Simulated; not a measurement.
Crystal: VSe2.

```
Se V
1.0
     3.35500    0.00000    0.00000
    -1.67750    2.90552    0.00000
     0.00000    0.00000    6.13400
Se V
2 1
Direct
  0.66667 0.33333 0.75000
  0.33333 0.66667 0.25000
  0.00000 0.00000 0.00000
```

| Quantity | Value |
| --- | --- |
| Program | unnamed code |
| Task | single point |
| Functional | PBEsol |
| Potentials or basis | built-in PAW |
| Cutoff | 420 eV (not typed: the program's choice for these potentials) |
| k mesh | 9 × 9 × 5 |
| Occupations | fermi-dirac, width 0.05 eV |
| Spin | collinear spin, ferromagnetic start |
| Starting moments | [0.0, 0.0, 2.0] μB |

On this cell: pressure -1.6 GPa; largest force 0.134 eV/Å; net moment 0.61 μB per cell; site moments Se -0.03; V +0.58 μB; band gap on the k mesh none (metal or under the smearing width).

The same run follows on a disturbed copy (atoms moved at random, drawn with an rms of 0.05 Å):

```
Se V
1.0
     3.35500    0.00000    0.00000
    -1.67750    2.90552    0.00000
     0.00000    0.00000    6.13400
Se V
2 1
Direct
  0.66812 0.31242 0.75571
  0.33643 0.66243 0.24805
  0.01319 0.00312 0.99126
```

Q: What changes?

A: The energy (extrapolated to zero smearing) moves by +20.5 meV/atom; pressure 0.2 GPa; largest force 1.142 eV/Å; net moment 0.63 μB per cell; site moments Se -0.01, -0.03; V +0.57 μB; band gap on the k mesh none (metal or under the smearing width).

Forces in eV/Å, atoms in the order of the input:
```
Se  -0.045  0.357 -1.034
Se   0.084 -0.038 -0.062
V   -0.039 -0.319  1.096
```

Stress tensor (GPa, compression positive):
```
-0.58 -0.11  0.50
-0.11 -1.88 -1.48
 0.50 -1.48  2.98
```

Caveats: the PAW data sets come from PBE, with cores solved anew for the run's functional, which leaves a small shift of forces and pressure; this functional lacks dispersion, which binds the layers, so the pressure and a relaxed spacing across them are unreliable (some runs).

Cost: of two timed runs behind this (PBEsol single point; inputs of 3 atoms), the shorter took 7.7 s of wall time and the longer 62 s, on one thread of Intel Xeon at 2.3 GHz. Launch command: `dft run input.yaml --threads 1 --pin off --max-ram 3584MiB --backend cpu --events-out ev --progress --plain --runs-dir out`. The hosts were shared, and the program was a development build.
